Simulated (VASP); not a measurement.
The system is Si.

```
Si
1.0
     0.00000    2.71785    2.71785
     2.71785    0.00000    2.71785
     2.71785    2.71785    0.00000
Si
2
Direct
  0.75000 0.75000 0.75000
  0.50000 0.50000 0.50000
```

Base run:

| Quantity | Value |
| --- | --- |
| Program | VASP 6.6.1 |
| Functional | TB-mBJ |
| Potentials or basis | VASP PAW PBE potentials, release 64 (Si) |
| Cutoff | 520 eV |
| k mesh | 10 × 10 × 10 |
| Occupations | gaussian, width 0.03 eV |
| Spin | no spin polarisation |

Its results: band gap on the k mesh 1.27 eV, indirect (least direct gap 3.20 eV).

**Question.** The run is repeated on the same cell with these changes: functional from TB-mBJ to LDA; potentials or basis from VASP PAW PBE potentials, release 64 (Si) to VASP PAW LDA potentials, release 64 (Si). What comes out?

**Answer.** Band gap on the k mesh 0.48 eV, indirect (least direct gap 2.52 eV).

Wall times with 2 atoms in the input: LDA band structure, 39 s; TB-mBJ band structure, 58 s. They ran on one MPI rank of Intel Xeon 6975P-C (Granite Rapids). This isn't a like-for-like benchmark. The hosts were shared with other jobs, which can slow a run.
